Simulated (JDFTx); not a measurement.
# CaS (Oldhamite) (Fm-3m) in JDFTx: a series of runs

The runs below take CaS (Oldhamite) through single point, with PBE0 (exact-exchange share 0.1), PBE0 (exact-exchange share 0.2), PBE0 (exact-exchange share 0.25), PBE0 (exact-exchange share 0.3), PBE0 (exact-exchange share 0.4).

Everything below comes from runs of JDFTx 1.7.0 (patched build). Logs are shortened: lines on timing, memory, paths and dates and some standing lists are left out, and cuts for length are marked. The log counts tension as positive stress, the text compression.

## 1. The structure

Symmetry: Fm-3m, No. 225, cubic system. The conventional cell has a = 5.686 Å, b = 5.686 Å, c = 5.686 Å, α = 90.00°, β = 90.00°, γ = 90.00°. Ca (site symmetry m-3m) is surrounded by 6 S at 2.84 Å. S (site symmetry m-3m) has 6 Ca at 2.84 Å as nearest neighbours.

## 2. Single point, PBE0 (exact-exchange share 0.1)

The input, CaS.in:

```
lattice \
    0.0000000000     5.3724913723     5.3724913723 \
    5.3724913723     0.0000000000     5.3724913723 \
    5.3724913723     5.3724913723     0.0000000000
coords-type Cartesian
ion Ca     0.0000000000     0.0000000000     0.0000000000 1
ion S      5.3724913723     5.3724913723     5.3724913723 1

ion-species pseudo/Ca.upf
ion-species pseudo/S.upf
elec-cutoff 34 272
elec-ex-corr hyb-PBE0
exchange-parameters 0.1
kpoint-folding 2 2 2
elec-smearing Fermi 0.0018374661
elec-n-bands 14
electronic-SCF nIterations 100 energyDiffThreshold 1e-07
electronic-minimize nIterations 30 energyDiffThreshold 1e-7
converge-empty-states yes
forces-output-coords Cartesian

dump-name run.$VAR
dump End Ecomponents EigStats BandEigs Kpoints Forces Stress
```

Potentials or basis: PseudoDojo-SR-PBE-0.5-standard with smoothed tails.

Started as:

```bash
$ jdftx -c 1 -i CaS.in -o CaS.out
```

The log of the run:

```text
*************** JDFTx 1.7.0 (patched build) ***************

Input parsed successfully to the following command list (including defaults):
[... the input with its defaults ...]

---------- Setting up symmetries ----------

Found 48 point-group symmetries of the bravais lattice
Found 48 space-group symmetries with basis
Applied RMS atom displacement 9.68541e-17 bohrs to make symmetries exact.

---------- Initializing the Grid ----------
R =
[            0      5.37249      5.37249  ]
[      5.37249            0      5.37249  ]
[      5.37249      5.37249            0  ]
unit cell volume = 310.14
G =
[  -0.584755   0.584755   0.584755  ]
[   0.584755  -0.584755   0.584755  ]
[   0.584755   0.584755  -0.584755  ]
Minimum fftbox size, Smin = [  60  60  60  ]
Chosen fftbox size, S = [  60  60  60  ]

---------- Initializing tighter grid for wavefunction operations ----------
R =
[            0      5.37249      5.37249  ]
[      5.37249            0      5.37249  ]
[      5.37249      5.37249            0  ]
unit cell volume = 310.14
G =
[  -0.584755   0.584755   0.584755  ]
[   0.584755  -0.584755   0.584755  ]
[   0.584755   0.584755  -0.584755  ]
Minimum fftbox size, Smin = [  40  40  40  ]
Chosen fftbox size, S = [  40  40  40  ]

---------- Exchange Correlation functional ----------
Initalized PBE GGA exchange.
Initalized PBE GGA correlation.
Will include 0.1 x exact exchange.

---------- Setting up pseudopotentials ----------
Width of ionic core gaussian charges (only for fluid interactions / plotting) set to 0

Reading pseudopotential file 'pseudo/Ca.upf':
  'Ca' pseudopotential, 'PBE' functional
  Generated using ONCVPSP code by D. R. Hamann
  10 valence electrons, 3 orbitals, 6 projectors, 1001 radial grid points, with lMax = 2
    3S    l: 0   occupation:  2.0   eigenvalue: -1.730591
    3P    l: 1   occupation:  6.0   eigenvalue: -1.029278
    4S    l: 0   occupation:  2.0   eigenvalue: -0.138412
  Core radius for overlap checks: 1.78 bohrs.

Reading pseudopotential file 'pseudo/S.upf':
  'S' pseudopotential, 'PBE' functional
  Generated using ONCVPSP code by D. R. Hamann
  6 valence electrons, 2 orbitals, 6 projectors, 1001 radial grid points, with lMax = 2
    3S    l: 0   occupation:  2.0   eigenvalue: -0.634163
    3P    l: 1   occupation:  4.0   eigenvalue: -0.257567
  Core radius for overlap checks: 1.43 bohrs.

Initialized 2 species with 2 total atoms.

Folded 1 k-points by 2x2x2 to 8 k-points.

---------- Setting up k-points, bands, fillings ----------
Reduced to 3 k-points under symmetry.
Computing the number of bands and number of electrons
Calculating initial fillings.
nElectrons:  16.000000   nBands: 14   nStates: 3

----- Setting up reduced wavefunction bases (one per k-point) -----
average nbasis = 2938.125 , ideal nbasis = 2936.767

----- Initializing Supercell corresponding to k-point mesh -----
Lattice vector linear combinations in supercell:
[   2   0   0  ]
[   0   2   0  ]
[   0   0   2  ]
Supercell lattice vectors:
[  0  10.745  10.745  ]
[  10.745  0  10.745  ]
[  10.745  10.745  0  ]

-------- Setting up exchange kernel --------
Creating Wigner-Seitz truncated kernel on k-point supercell with sample count [  84 84 84 ]
Constructing Wigner-Seitz cell: 12 faces (12 quadrilaterals, 0 hexagons)
Gaussian width for range separation: 0.800581 bohrs.
FFT grid for long-range part: [ 84 84 84 ].
Planning fourier transform ... Done.
Computing truncated long-range part in real space ... Done.
Adding short-range part in reciprocal space ... Done.
Splitting supercell kernel to unit-cell with k-points ... Done.

---------- Setting up exact exchange ----------
Optimizing transforms to minimize k-point pairs ... done (1360 steps).
Reduced 64 k-pairs to 38 under symmetries.
Transforms per reduced k-pair: 1 min, 8 max, 4.2 mean.
Per-iteration cost relative to semi-local calculation ~ 60

---------- Setting up ewald sum ----------
Optimum gaussian width for ewald sums = 2.440093 bohr.
Real space sum over 1331 unit cells with max indices [  5  5  5  ]
Reciprocal space sum over 2197 terms with max indices [  6  6  6  ]

---------- Allocating electronic variables ----------
Initializing wave functions:  linear combination of atomic orbitals
Note: number of bands (14) exceeds available atomic orbitals (9)
Initializing semi-local functional for LCAO:
Initalized PBE GGA exchange.
Initalized PBE GGA correlation.
Ca pseudo-atom occupations:   s ( 2 2 )  p ( 6 )
S pseudo-atom occupations:   s ( 2 )  p ( 4 )
	FillingsUpdate:  mu: +0.388414515  nElectrons: 16.000000
LCAOMinimize: Iter:   0  F: -47.4040101164920173  |grad|_K:  1.323e-02  alpha:  1.000e+00
	FillingsUpdate:  mu: +0.351435939  nElectrons: 16.000000
LCAOMinimize: Iter:   1  F: -47.4386319684841951  |grad|_K:  1.861e-04  alpha:  6.227e-01  linmin: -4.373e-01  cgtest:  9.190e-01
LCAOMinimize: Encountered beta<0, resetting CG.
[... 4 lines of inner loops ...]
LCAOMinimize: Encountered beta<0, resetting CG.
	FillingsUpdate:  mu: +0.351063786  nElectrons: 16.000000
LCAOMinimize: Iter:   4  F: -47.4386383500818525  |grad|_K:  2.540e-08  alpha:  6.941e-01  linmin:  3.707e-02  cgtest: -1.410e-01
LCAOMinimize: Converged (|Delta F|<1.000000e-06 for 2 iters).

-------- Electronic minimization -----------
Will mix electronic density at each iteration.
Constructing ACE exchange operator ... done.

	FillingsUpdate:  mu: +0.351063786  nElectrons: 16.000000
	FillingsUpdate:  mu: +0.306244577  nElectrons: 16.000000
SCF: Cycle:  0   F: -47.225292564633548   dF: -6.949e-02   |Residual|: 1.080e-01   |deigs|: 1.563e-01
	FillingsUpdate:  mu: +0.284639467  nElectrons: 16.000000
SCF: Cycle:  1   F: -47.247938652257133   dF: -2.265e-02   |Residual|: 4.067e-02   |deigs|: 4.237e-02
	FillingsUpdate:  mu: +0.275033346  nElectrons: 16.000000
SCF: Cycle:  2   F: -47.251698003163710   dF: -3.759e-03   |Residual|: 1.245e-02   |deigs|: 1.786e-02
	FillingsUpdate:  mu: +0.275330870  nElectrons: 16.000000
SCF: Cycle:  3   F: -47.252373642094916   dF: -6.756e-04   |Residual|: 5.639e-03   |deigs|: 4.420e-03
	FillingsUpdate:  mu: +0.274685507  nElectrons: 16.000000
SCF: Cycle:  4   F: -47.252380501205515   dF: -6.859e-06   |Residual|: 1.321e-03   |deigs|: 2.684e-03
	FillingsUpdate:  mu: +0.274568843  nElectrons: 16.000000
SCF: Cycle:  5   F: -47.252368309783485   dF: +1.219e-05   |Residual|: 1.055e-03   |deigs|: 1.001e-03
	FillingsUpdate:  mu: +0.274678531  nElectrons: 16.000000
SCF: Cycle:  6   F: -47.252433682635356   dF: -6.537e-05   |Residual|: 2.321e-04   |deigs|: 1.039e-03
[... 56 lines left out ...]
	FillingsUpdate:  mu: +0.271555583  nElectrons: 16.000000
SCF: Cycle:  0   F: -47.253911688599899   dF: -1.440e-03   |Residual|: 9.871e-03   |deigs|: 1.136e-02
	FillingsUpdate:  mu: +0.271545936  nElectrons: 16.000000
SCF: Cycle:  1   F: -47.253940107961611   dF: -2.842e-05   |Residual|: 9.596e-03   |deigs|: 1.869e-04
	FillingsUpdate:  mu: +0.271545703  nElectrons: 16.000000
[... 41 further cycles ...]
SCF: Cycle: 43   F: -47.253899509109132   dF: -6.268e-09   |Residual|: 2.454e-07   |deigs|: 4.356e-07
	FillingsUpdate:  mu: +0.270410749  nElectrons: 16.000000
SCF: Cycle: 44   F: -47.253899509362419   dF: -2.533e-10   |Residual|: 2.283e-07   |deigs|: 1.035e-07
SCF: Converged (|Delta E|<1.000000e-07 for 2 iters).

	FillingsUpdate:  mu: +0.270410749  nElectrons: 16.000000
VxxLoop: Iter:  1   F: -47.253899509362419   dF: -1.428e-03
Constructing ACE exchange operator ... done.
[... 17 lines left out ...]
	FillingsUpdate:  mu: +0.270287669  nElectrons: 16.000000
SCF: Cycle:  0   F: -47.253582997380775   dF: +7.139e-05   |Residual|: 8.021e-04   |deigs|: 4.228e-04
	FillingsUpdate:  mu: +0.270485264  nElectrons: 16.000000
SCF: Cycle:  1   F: -47.253618450675340   dF: -3.545e-05   |Residual|: 8.372e-04   |deigs|: 5.721e-04
	FillingsUpdate:  mu: +0.270485450  nElectrons: 16.000000
[... 28 further cycles ...]
SCF: Cycle: 30   F: -47.253602427397709   dF: -5.390e-08   |Residual|: 8.317e-07   |deigs|: 2.002e-06
	FillingsUpdate:  mu: +0.270403122  nElectrons: 16.000000
SCF: Cycle: 31   F: -47.253602430940049   dF: -3.542e-09   |Residual|: 9.169e-07   |deigs|: 1.919e-06
SCF: Converged (|Delta E|<1.000000e-07 for 2 iters).

	FillingsUpdate:  mu: +0.270403122  nElectrons: 16.000000
VxxLoop: Iter:  3   F: -47.253602430940049   dF: +5.196e-05
Constructing ACE exchange operator ... done.

	FillingsUpdate:  mu: +0.270407508  nElectrons: 16.000000
SCF: Cycle:  0   F: -47.253613407314432   dF: -1.098e-05   |Residual|: 1.603e-05   |deigs|: 1.871e-04
	FillingsUpdate:  mu: +0.270407533  nElectrons: 16.000000
SCF: Cycle:  1   F: -47.253613374444249   dF: +3.287e-08   |Residual|: 1.572e-05   |deigs|: 3.448e-05
	FillingsUpdate:  mu: +0.270407552  nElectrons: 16.000000
[... 4 further cycles ...]
SCF: Cycle:  6   F: -47.253612464358497   dF: -1.597e-09   |Residual|: 3.811e-05   |deigs|: 8.946e-06
	FillingsUpdate:  mu: +0.270407590  nElectrons: 16.000000
SCF: Cycle:  7   F: -47.253612476287984   dF: -1.193e-08   |Residual|: 3.835e-05   |deigs|: 9.038e-06
SCF: Converged (|Delta E|<1.000000e-07 for 2 iters).

	FillingsUpdate:  mu: +0.270407590  nElectrons: 16.000000
VxxLoop: Iter:  4   F: -47.253612476287984   dF: -1.005e-05
Constructing ACE exchange operator ... done.

	FillingsUpdate:  mu: +0.270404071  nElectrons: 16.000000
SCF: Cycle:  0   F: -47.253615358269933   dF: -2.882e-06   |Residual|: 1.629e-05   |deigs|: 3.651e-05
	FillingsUpdate:  mu: +0.270404567  nElectrons: 16.000000
SCF: Cycle:  1   F: -47.253614458398332   dF: +8.999e-07   |Residual|: 4.086e-05   |deigs|: 2.722e-05
	FillingsUpdate:  mu: +0.270406325  nElectrons: 16.000000
[... 5 further cycles ...]
SCF: Cycle:  7   F: -47.253615375276183   dF: -4.330e-08   |Residual|: 3.383e-06   |deigs|: 1.546e-05
	FillingsUpdate:  mu: +0.270406572  nElectrons: 16.000000
SCF: Cycle:  8   F: -47.253615381387078   dF: -6.111e-09   |Residual|: 3.461e-06   |deigs|: 1.278e-05
SCF: Converged (|Delta E|<1.000000e-07 for 2 iters).

	FillingsUpdate:  mu: +0.270406572  nElectrons: 16.000000
VxxLoop: Iter:  5   F: -47.253615381387078   dF: -2.905e-06
Constructing ACE exchange operator ... done.
[... 13 lines left out ...]
	FillingsUpdate:  mu: +0.270406611  nElectrons: 16.000000
SCF: Cycle:  0   F: -47.253614441021270   dF: -1.048e-08   |Residual|: 1.632e-07   |deigs|: 2.164e-05
	FillingsUpdate:  mu: +0.270406583  nElectrons: 16.000000
SCF: Cycle:  1   F: -47.253614444065576   dF: -3.044e-09   |Residual|: 1.017e-07   |deigs|: 1.880e-05
SCF: Converged (|Delta E|<1.000000e-07 for 2 iters).

	FillingsUpdate:  mu: +0.270406583  nElectrons: 16.000000
VxxLoop: Iter:  7   F: -47.253614444065576   dF: -1.352e-08
Setting wave functions to eigenvectors of Hamiltonian
Converging empty states (this may take a while): |deigs|: 2.828e-03
Computing exact exchange ... done.

# Stress tensor in Cartesian coordinates [Eh/a0^3]:
[ -0.000124418            0            0  ]
[            0 -0.000124418            0  ]
[            0            0 -0.000124418  ]

# Ionic positions in cartesian coordinates:
ion Ca   0.000000000000000  -0.000000000000000  -0.000000000000000 1
ion S   5.372491372300000   5.372491372299999   5.372491372299999 1

# Forces in Cartesian coordinates:
force Ca  -0.000000000000000  -0.000000000000000   0.000000000000000 1
force S   0.000000000000000   0.000000000000000  -0.000000000000000 1

# Energy components:
   Eewald =      -35.1005304610780584
       EH =        9.4269719360957538
     Eloc =      -35.6238979719144595
      Enl =        4.7704704556003978
      Exc =       -9.5885121816417431
 Exc_core =        2.3164456648659280
      EXX =       -0.6959550548733002
       KE =       17.2413931688799202
-------------------------------------
     Etot =      -47.2536144440655619
       TS =        0.0000000000000171
-------------------------------------
        F =      -47.2536144440655761

IonicMinimize: Iter:   0  F: -47.253614444065576  |grad|_K:        nan
IonicMinimize: None of the convergence criteria satisfied after 0 iterations.

#--- Lowdin population analysis ---
# oxidation-state Ca +1.621
# oxidation-state S -1.393

Dumping 'run.eigStats' ...
	eMin: -1.278480 at state 0 ( [ +0.000000 +0.000000 +0.000000 ] spin 0 )
	HOMO: +0.216711 at state 0 ( [ +0.000000 +0.000000 +0.000000 ] spin 0 )
	mu  : +0.270407
	LUMO: +0.324080 at state 2 ( [ +0.000000 +0.500000 +0.500000 ] spin 0 )
	eMax: +0.546721 at state 1 ( [ +0.000000 +0.000000 +0.500000 ] spin 0 )
	HOMO-LUMO gap: +0.107369
	Optical gap  : +0.139093 at state 2 ( [ +0.000000 +0.500000 +0.500000 ] spin 0 )
Done!
[note: the Lowdin charges miss the electrons that lie outside the files' atomic orbitals]
[note: mu as printed may lie anywhere between the filled and the empty levels]
```

It took 5.3 min on 1 thread of Arm Neoverse V1, shared host; peak memory 0.15 GiB.

These settings aren't checked as converged: the numbers below hold their error.

What came out:

```
Free energy            : -1285.8364 eV
Pressure               : 3.7 GPa
Band gap on the k mesh : 2.92 eV, indirect (least direct gap 3.78 eV)
```

Caveat: the k mesh is coarse (spacing up to 0.96 Å⁻¹), so the values aren't converged, least of all with exact exchange; the hybrid runs on potentials with a model core; the potentials were made for another functional, which shifts forces and pressure.

(Part 1 of 2 ends here.)
